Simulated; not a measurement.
# NiO2 (P-3m1): reference runs, part 3 of 3

## (7) Single point, PBE, collinear spin, ferromagnetic start, 10.44 Å³/atom

The input, input.yaml:

```yaml
crystal:
  lattice:
    - [2.798781865, 0.0, 0.0]
    - [-1.3993909325, 2.4238161948, 0.0]
    - [0.0, 0.0, 4.618273]
  atoms:
    - { symbol: Ni, position: [0.0, 0.0, 0.5], spin: 1.0 }
    - { symbol: O, position: [0.3333333333, 0.6666666667, 0.293961] }
    - { symbol: O, position: [0.6666666667, 0.3333333333, 0.706039] }
hamiltonian:
  xc: pbe
  pseudopotentials: { kind: paw }
magnetization:
  spin_polarized: true
kpoints:
  mp_grid: { grid: [11, 11, 6] }
scf:
  occupations: { method: fermi_dirac, width: 0.05 }
output:
  forces: true
  stress: true
  eigenvalues: true
```

Potentials or basis: built-in PAW.

The run is started by

```sh
$ dft run input.yaml --threads 2 --pin off --max-ram 5120MiB --backend cpu --events-out ev --progress --plain --runs-dir out
```

The program printed:

```text
Warning: RAYON_NUM_THREADS=2 ignored (pool sized by the plan → 2); use --threads N
Engine: dft, aarch64-unknown-linux-gnu
Pseudopotentials: kind: paw
Pseudopotential: Ni, paw, valence charge 18, recommended cutoff 420 eV (normal), Ni.paw
Pseudopotential: O, paw, valence charge 6, recommended cutoff 420 eV (normal), O.paw
Functional definition: PBE
  parameter kappa = 0.804
  parameter beta = 0.06672455060314922
  exchange = pbe_x(kappa = kappa, mu = beta*pi^2/3)
  correlation = pbe_c(beta = beta)
Crystal: 3 atoms, lattice volume = 31.329 Å³
Basis set: ecut = 420 eV, 603 PW (Γ), exchange–correlation on 40×40×64 points (8 copies of the dense FFT grid, shifted against one another)
Bands: 20, of which v1, the nominal top of the filled ones, is band 15 counted from 1 (14 counted from 0)
Symmetry: 12 space group operations
Space group: P-3m1 (ITA 164), of the structure as read, at distance tolerance 3.2e-5 Å
Magnetic group: BNS 164.85 (UNI 1315), of the structure as read, at distance tolerance 3.2e-5 Å
k-points: 84 of 726
Non-local potential: Ni, projectors of the file, l = 0: 3, l = 1: 2, l = 2: 3, l = 3: 1
Non-local potential: O, projectors of the file, l = 0: 2, l = 1: 2, l = 2: 1
PAW form: soft (Blöchl's): semilocal exchange-correlation on the pseudo side does not see the compensation charge
PAW one-centre angular grid: Ni, 590 points (default); XC on 64 Gauss nodes
PAW one-centre angular grid: O, 110 points (default); XC on 64 Gauss nodes
Initial density: superposition of atomic densities (chi_scale 0.1, normalization cell, long waves kept (reshape's long-wave potential 0.19 eV rms))
Starting moments: Σ|m| = 1 μB on 1 of 3 sites
Initial wavefunctions: pseudopotential atomic-orbital guess
Functional: x = pbe(κ = 0.804, μ = 0.2195149727645171), c = pbe(β = 0.06672455060314922)
SCF iter   1: F=—  HF=-6970.939567 eV  |F-HF|=—  |Δ(HF+E_count)|=         —  Δρ=1.64e-1 (↑5.03e-2 ↓1.64e-1)  dr2=8.53e0  dr2_m=1.80e0  M=0.000 μB ∫|m|=0.114 μB  β_m=0.30  ethr=3.10e-3  ⟨swp⟩=5.7  Hψ=14498  notcnv=0
Mixer restart at iter 1: flushing history
preconditioner: auto → none  [insulator: Δε(μ)=0.804 eV  Ē_g=14.261 eV  σ=0.050 eV  W_gap=1.00  n_scr=8 (ndim 8)  ℏωp=31.1 eV  f_vac=0.147  D(μ)=0.00/eV (n_scr^D=0)  ε∞_Penn≈5.8]
SCF iter   2: F=—  HF=-6972.770017 eV  |F-HF|=—  |Δ(HF+E_count)|=    1.83e0  Δρ=1.27e-1 (↑1.27e-1 ↓5.20e-2)  dr2=3.84e0  dr2_m=9.43e-1  M=0.000 μB ∫|m|=0.080 μB  β_m=0.27  ethr=3.10e-3  ⟨swp⟩=3.9  Hψ=9176  notcnv=0  defer=20
SCF iter   3: F=—  HF=-6971.422755 eV  |F-HF|=—  |Δ(HF+E_count)|=    1.35e0  Δρ=6.40e-2 (↑4.51e-2 ↓6.40e-2)  dr2=4.04e-1  dr2_m=6.40e-1  M=0.000 μB ∫|m|=0.081 μB  β_m=0.36  ethr=3.10e-3  ⟨swp⟩=3.1  Hψ=7389  notcnv=0  defer=11
SCF iter   4: F=—  HF=-6971.676414 eV  |F-HF|=—  |Δ(HF+E_count)|=   2.54e-1  Δρ=2.29e-2 (↑1.41e-2 ↓2.29e-2)  dr2=5.34e-2  dr2_m=8.15e-2  M=0.000 μB ∫|m|=0.042 μB  β_m=0.43  ethr=1.35e-3  ⟨swp⟩=2.1  Hψ=5354  notcnv=0  defer=20
SCF iter   5: F=—  HF=-6971.738414 eV  |F-HF|=—  |Δ(HF+E_count)|=   6.20e-2  Δρ=2.91e-3 (↑2.80e-3 ↓2.91e-3)  dr2=3.01e-4  dr2_m=2.16e-3  M=0.000 μB ∫|m|=0.017 μB  β_m=0.70  ethr=1.78e-4  ⟨swp⟩=2.5  Hψ=5925  notcnv=0  defer=20
SCF iter   6: F=—  HF=-6971.741999 eV  |F-HF|=—  |Δ(HF+E_count)|=   3.58e-3  Δρ=1.63e-3 (↑1.05e-3 ↓1.63e-3)  dr2=1.36e-3  dr2_m=3.58e-5  M=-0.000 μB ∫|m|=0.005 μB  β_m=0.65  ethr=1.00e-6  ⟨swp⟩=2.0  Hψ=6270  notcnv=0  defer=20
SCF iter   7: F=—  HF=-6971.741816 eV  |F-HF|=—  |Δ(HF+E_count)|=   1.83e-4  Δρ=5.12e-4 (↑2.70e-4 ↓5.12e-4)  dr2=1.34e-4  dr2_m=6.27e-6  M=-0.000 μB ∫|m|=0.002 μB  β_m=0.82  ethr=1.00e-6  ⟨swp⟩=2.0  Hψ=5666  notcnv=0  defer=20
SCF iter   8: F=—  HF=-6971.741804 eV  |F-HF|=—  |Δ(HF+E_count)|=   1.20e-5  Δρ=1.61e-4 (↑1.08e-4 ↓1.61e-4)  dr2=8.98e-6  dr2_m=1.07e-6  M=-0.000 μB ∫|m|=0.001 μB  β_m=0.77  ethr=4.46e-7  ⟨swp⟩=1.5  Hψ=4038  notcnv=0  defer=20
SCF iter   9: F=—  HF=-6971.741823 eV  |F-HF|=—  |Δ(HF+E_count)|=   1.90e-5  Δρ=6.65e-5 (↑6.65e-5 ↓3.50e-5)  dr2=2.52e-6  dr2_m=1.19e-7  M=-0.000 μB ∫|m|=0.000 μB  β_m=0.88  ethr=2.99e-8  ⟨swp⟩=2.3  Hψ=5517  notcnv=0  defer=20
SCF iter  10: F=—  HF=-6971.741824 eV  |F-HF|=—  |Δ(HF+E_count)|=   5.69e-7  Δρ=3.56e-5 (↑3.56e-5 ↓1.95e-5)  dr2=6.88e-7  dr2_m=2.07e-8  M=-0.000 μB ∫|m|=0.000 μB  β_m=0.81  ethr=8.40e-9  ⟨swp⟩=1.8  Hψ=3806  notcnv=0  defer=20
SCF iter  11: F=—  HF=-6971.741824 eV  |F-HF|=—  |Δ(HF+E_count)|=   4.10e-8  Δρ=2.59e-5 (↑2.16e-5 ↓2.59e-5)  dr2=5.25e-7  dr2_m=1.40e-9  M=-0.000 μB ∫|m|=0.000 μB  β_m=0.59  ethr=2.29e-9  ⟨swp⟩=2.0  Hψ=4907  notcnv=0  defer=20
SCF iter  12: F=—  HF=-6971.741824 eV  |F-HF|=—  |Δ(HF+E_count)|=   5.20e-8  Δρ=1.24e-5 (↑1.03e-5 ↓1.24e-5)  dr2=1.18e-7  dr2_m=3.59e-10  M=-0.000 μB ∫|m|=0.000 μB  β_m=0.80  ethr=1.75e-9  ⟨swp⟩=1.0  Hψ=3360  notcnv=0  defer=20
SCF iter  13: F=—  HF=-6971.741824 eV  |F-HF|=—  |Δ(HF+E_count)|=   1.36e-8  Δρ=3.14e-6 (↑2.56e-6 ↓3.14e-6)  dr2=7.67e-9  dr2_m=2.62e-11  M=-0.000 μB ∫|m|=0.000 μB  β_m=0.73  ethr=3.95e-10  ⟨swp⟩=1.2  Hψ=3400  notcnv=0  defer=20
SCF iter  14: F=-6971.741824 eV  HF=-6971.741824 eV  |F-HF|=7.28e-11  |Δ(HF+E_count)|=  5.21e-10  Δρ=3.25e-7 (↑2.78e-7 ↓3.25e-7)  dr2=8.06e-11  dr2_m=5.95e-13  M=-0.000 μB ∫|m|=0.000 μB  ethr=2.56e-11  ⟨swp⟩=2.7  Hψ=9785  notcnv=0
SCF 1 converged in 14 iterations: F = -6971.741824 eV  dr2 = 8.06e-11
WARN: the starting moments were not kept: the SCF closed with an absolute magnetisation of 8.5e-7 μB, where they sum to 1 μB in size (1 site). That is at most 0.1 of that sum. Measured as dr2_m measures the in/out step, that magnetisation stands 4.7e-13 eV from none, at or under the dr2_threshold of 1.0e-7 eV: it is no larger than a step whose dr2_m would equal this threshold. The system may hold no moment; this SCF shows only that its start led to no more than that. To try another start: raise the starting moments (crystal.atoms[].spin, magnetization.per_species, magnetization.initial_magnetization, or on a non-collinear deck that types none of these the spinor_matrix: blocks that start its atoms; where the total moment is fixed, keep their sum and leave initial_magnetization as it is; typed ones take the place of any that the run laid by itself, positive ones on a crystal's lanthanoids without a Hubbard term where scf.initial_density.shell_occupations: [] is typed) or, if the notice of its spin-set hold's release reads "site moments contracting" or "site moments show no strong build", lengthen the hold (scf.mixing.spin_hold: { on: { confirm: 4 } }). Each may lead to a state that holds a moment. A second SCF, from the converged charge density, with the starting moments and any scf.initial_density.shell_occupations laid on it anew, would have followed, and was not run: the deck does not ask for one (magnetization.retry_lost_moments is false, the default). To let it run, set magnetization.retry_lost_moments: true and run the deck again, where that key's refused combinations let it; where memory then withholds it, that run's warning says so.
SCF converged after 14 iterations
Magnetization: -0.0000 μB (15.0000 up, 15.0000 down)
Absolute magnetization: 0.0000 μB (∫|ρ↑−ρ↓|, with the PAW one-centre terms)
Spin contamination: 0.0000 ħ² per cell (⟨S²⟩ above its minimum at these occupations)
Per-site moments (μB) at R_I (Å): [(3.0401154479925137e-7, 0.7735333730568066), (-2.0024919066479138e-7, 0.7735333730568067), (-2.002491906946371e-7, 0.7735333730568066)]
Free energy (F): -6971.741824 eV
Harris-Foulkes:  -6971.741824 eV  (|F-HF|=7.28e-11)
Internal energy: -6971.741820 eV  (E = F + TS)
E sigma→0 (E₀):  -6971.741822 eV
Entropy (-TS):   -0.000003 eV (-0.001 meV/atom)
Fermi energy:    7.790682 eV
--- Per-component energies (eV) ---
  E_band       = -503.212769
  E_kinetic    = 623.677390
  E_local      = -6058.336879  (includes V_loc(G=0)·N_el)
  E_nonlocal   = 722.068362
  E_hartree    = 2540.386227
  E_xc         = -231.082815
  E_vxc        = -295.957905  (∫ρ·V_xc dr)
  E_paw        = -1934.124278  (= ΣΔE_a)
  E_vpaw       = -575.440348  (= ΣTr[D̂ρ^β])
  E_aug_tail   = 0.004746  (compensation charges beyond the density's cutoff)
  E_ewald      = -2634.334574
  E_smearing   = -0.000003  (= −TS)
  E_closure    = 0.000000  (closes the sum)
  Σ components = -6971.741824   (vs F -6971.741824, Δ=0.00e0)
--- Forces (eV/Å), atoms counted from 1 ---
  atom   1  Ni     0.00000000     0.00000000     0.00000000
  atom   2  O      0.00000000     0.00000000     0.04171129
  atom   3  O      0.00000000     0.00000000    -0.04171129
  max |Σ_I F_I| component: 1.39e-17 eV/Å
--- Stress (GPa, compression-positive) ---
        3.614572       0.000000       0.000000
        0.000000       3.614572       0.000000
        0.000000       0.000000       1.337271
  P = ⅓ Tr σ = 2.8555 GPa (28.555 kbar)
--- Band table (eV; the first three rows and the last of 168) ---
  k-point 0 ↑: bands = ["-96.9175", "-57.3437", "-57.3437", "-57.0853", "-12.3007", "-9.8834", "1.5015", "1.8560", "1.8560", "5.1721", "5.1721", "6.2394", "6.2394", "6.5677", "6.8626", "9.5142", "9.5142", "14.9936", "18.4347", "22.2302"]
  k-point 1 ↑: bands = ["-96.9175", "-57.3437", "-57.3437", "-57.0853", "-12.2743", "-9.9305", "1.6503", "1.8580", "1.8580", "5.1714", "5.1714", "6.1732", "6.2295", "6.2295", "7.0292", "9.5240", "9.5240", "15.3255", "18.3457", "22.0382"]
  k-point 2 ↑: bands = ["-96.9175", "-57.3437", "-57.3437", "-57.0854", "-12.2187", "-10.0270", "1.8627", "1.8627", "1.9922", "5.1700", "5.1700", "5.5798", "6.2113", "6.2113", "7.1393", "9.5445", "9.5445", "16.1636", "17.9677", "21.6859"]
  k-point 83 ↓: bands = ["-96.9124", "-57.3834", "-57.3736", "-57.0772", "-10.2804", "-10.2282", "1.4940", "1.7101", "2.5684", "3.7642", "3.8952", "4.5279", "5.5205", "6.3409", "6.5228", "8.9346", "8.9469", "20.8111", "21.8469", "22.7694"]
```

Run time: 8.6 s. Hardware: 2 threads of Arm Neoverse N1, shared host; peak memory 0.4 GiB.

Results:

```
Free energy            : -6971.7418 eV
Pressure               : 2.9 GPa
Largest force          : 0.042 eV/Å
Band gap on the k mesh : 0.96 eV, indirect (least direct gap 1.22 eV)
Net moment             : 0.00 μB per cell
Absolute moment        : 0.00 μB per cell
```

Caveat: odd divisions of the mesh miss points on the zone boundary, where band edges often lie, so the gap on the mesh can be too wide; the pressure holds a Pulay correction of +0.9 GPa for the finite cutoff; the starting moments weren't kept.

## (8) Single point, PBE, collinear spin, ferromagnetic start, 10.65 Å³/atom (volume scaled by 1.02)

Edit input.yaml of step 7 so:

```diff
@@ -2,5 +2,5 @@
   lattice:
-    - [2.798781865, 0.0, 0.0]
-    - [-1.3993909325, 2.4238161948, 0.0]
-    - [0.0, 0.0, 4.618273]
+    - [2.8173173844, 0.0, 0.0]
+    - [-1.4086586922, 2.4398684255, 0.0]
+    - [0.0, 0.0, 4.6488584807]
   atoms:
```

The run is started by

```sh
$ dft run input.yaml --threads 2 --pin off --max-ram 5120MiB --backend cpu --events-out ev --progress --plain --runs-dir out
```

It took 8.4 s on 2 threads of Arm Neoverse N1, shared host; peak memory 0.4 GiB.

It converged, with:

```yaml
Free_energy: -6971.7457 eV
Pressure: -0.9 GPa
Largest_force: 0.294 eV/Å
Band_gap_on_the_k_mesh: 0.94 eV, indirect (least direct gap 1.18 eV)
Net_moment: 0.00 μB per cell
Absolute_moment: 0.00 μB per cell
```

Caveat: odd divisions of the mesh miss points on the zone boundary, where band edges often lie, so the gap on the mesh can be too wide; the pressure holds a Pulay correction of +0.9 GPa for the finite cutoff; the starting moments weren't kept.

## (9) Single point, PBE, collinear spin, ferromagnetic start, 10.86 Å³/atom (volume scaled by 1.04)

Edit input.yaml of step 8 so:

```diff
@@ -2,5 +2,5 @@
   lattice:
-    - [2.8173173844, 0.0, 0.0]
-    - [-1.4086586922, 2.4398684255, 0.0]
-    - [0.0, 0.0, 4.6488584807]
+    - [2.8356121658, 0.0, 0.0]
+    - [-1.4178060829, 2.4557121709, 0.0]
+    - [0.0, 0.0, 4.6790467194]
   atoms:
@@ -22 +22,5 @@
   eigenvalues: true
+  write_density: true
+  write_potential: true
+  elf: true
+  volumetric_format: npy
```

Potentials or basis: built-in PAW.

The run is started by

```sh
$ dft run input.yaml --threads 2 --pin off --max-ram 5120MiB --backend cpu --events-out ev --progress --plain --runs-dir out
```

It took 11 s on 2 threads of Arm Neoverse N1, shared host; peak memory 0.4 GiB.

It converged, with:

```
Free energy            : -6971.7356 eV
Pressure               : -4.2 GPa
Largest force          : 0.528 eV/Å
Band gap on the k mesh : 0.92 eV, indirect (least direct gap 1.15 eV)
Net moment             : 0.00 μB per cell
Absolute moment        : 0.00 μB per cell
```

Caveat: odd divisions of the mesh miss points on the zone boundary, where band edges often lie, so the gap on the mesh can be too wide; the pressure holds a Pulay correction of +0.8 GPa for the finite cutoff; the starting moments weren't kept.

## (10) Single point, PBE, collinear spin, ferromagnetic start, 11.07 Å³/atom (volume scaled by 1.06)

Edit input.yaml of step 9 so:

```diff
@@ -2,5 +2,5 @@
   lattice:
-    - [2.8356121658, 0.0, 0.0]
-    - [-1.4178060829, 2.4557121709, 0.0]
-    - [0.0, 0.0, 4.6790467194]
+    - [2.8536738767, 0.0, 0.0]
+    - [-1.4268369384, 2.4713540714, 0.0]
+    - [0.0, 0.0, 4.7088503682]
   atoms:
```

The run is started by

```sh
$ dft run input.yaml --threads 2 --pin off --max-ram 5120MiB --backend cpu --events-out ev --progress --plain --runs-dir out
```

Run time: 11 s. Hardware: 2 threads of Arm Neoverse N1, shared host; peak memory 0.4 GiB.

The run converged. Its results:

```yaml
Free_energy: -6971.7133 eV
Pressure: -7.2 GPa
Largest_force: 0.742 eV/Å
Band_gap_on_the_k_mesh: 0.90 eV, indirect (least direct gap 1.12 eV)
Net_moment: 0.00 μB per cell
Absolute_moment: 0.00 μB per cell
```

Caveat: odd divisions of the mesh miss points on the zone boundary, where band edges often lie, so the gap on the mesh can be too wide; the pressure holds a Pulay correction of +0.8 GPa for the finite cutoff; the starting moments weren't kept.

## (11) Equation of state, PBE, collinear spin, ferromagnetic start

Potentials or basis: built-in PAW.

No new run: the results of the series are fitted here.

Results:

* Equilibrium volume: 10.60 Å³/atom
* Bulk modulus at fixed shape and positions: 184 GPa
* Pressure derivative of the bulk modulus: 4.5

Energy against volume, from the lowest point:
```
volume (Å³/atom)  energy (meV/atom)
           9.816              38.23
          10.025              19.76
          10.234               7.68
          10.443               1.29
          10.652               0.00
          10.861               3.37
          11.070              10.80
```

Caveat: the cell was scaled at fixed shape and fractional positions, which overstates the stiffness of a crystal with free parameters, most of all of layers and chains.

## (12) Overview

| task | cell | gap on the mesh (eV) | pressure (GPa) | moment (μB) | largest force (eV/Å) |
| --- | --- | --- | --- | --- | --- |
| single point | as given | 0.96 | 2.9 | 0.00 | 0.04 |
| single point | atoms moved at random, drawn with an rms of 0.05 Å | 0.86 | 1.4 | 0.00 | 1.69 |
| equation of state | as given | - | - | - | - |

Alike in all rows: level PBE; potentials or basis built-in PAW; spin collinear, ferromagnetic start; k mesh 11 × 11 × 6; cutoff (eV) 420; smearing fermi-dirac 0.05 eV.

Caveats: odd divisions of the mesh miss points on the zone boundary, where band edges often lie, so the gap on the mesh can be too wide (some runs); the starting moments weren't kept (some runs); the cell was scaled at fixed shape and fractional positions, which overstates the stiffness of a crystal with free parameters, most of all of layers and chains (some runs).

Total energies depend on the potentials used, so only differences within one code and one set of settings carry meaning.
